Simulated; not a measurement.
## Mo₂C: field gradients at two levels of theory

Cell: an entry of the Crystallography Open Database (COD), ions relaxed with PBE at fixed cell.

Space group Pbcn (No. 60); a = 4.7350, b = 6.0250, c = 5.2100 Å.

| site | Wyckoff | site symmetry | x | y | z |
| --- | --- | --- | --- | --- | --- |
| Mo | 8d | 1 | 0.2455 | 0.1221 | 0.0796 |
| C | 4c | .2. | 0.0000 | 0.3770 | 0.2500 |

One atom of each set is listed.

First run. Level of theory: DFT, PBE, plane waves and PAW, scalar-relativistic, 420 eV cutoff, Γ-centred 9×7×9 k-points, Fermi–Dirac smearing 0.05 eV.

```
site  V_zz (10²¹ V/m²)     η
  Mo             -5.89  0.54
   C             -0.21  0.89
```

Second run. The same atoms and settings, except that the functional is PBEsol.

Question: What does the second run give?

Answer: 

```json
{"site": "Mo", "V_zz": "-5.80", "η": "0.54", "change of V_zz": "+0.09"}
{"site": "C", "V_zz": "-0.21", "η": "0.89", "change of V_zz": "0.00"}
```

The largest change of V_zz is on Mo, from -5.89 to -5.80. In per cent, |V_zz| changes by -2 on Mo (all sites that start above 2).

The run finds no gap above 0.1 eV (a metal, or nearly one), so the gradients can move by 10 % or more with the k-mesh. Without spin–orbit coupling (the program notes it for Mo) the gradients can shift by some per cent, and by up to a factor of two, as the program warns.
For the second run: At this cell the principal stresses reach 5 GPa in size with PBEsol, which can matter for small gradients.

Cost: of two timed runs behind this (inputs of 12 atoms), the shorter took 10 s of wall time and the longer 35 s, on 4 threads of Intel Xeon 6975P-C (Granite Rapids). Launch command: `dft run input.yaml --threads 4 --pin off --max-ram 8192MiB --backend cpu --events-out ev --progress --plain --runs-dir out`. The hosts were shared, and the program was a development build.
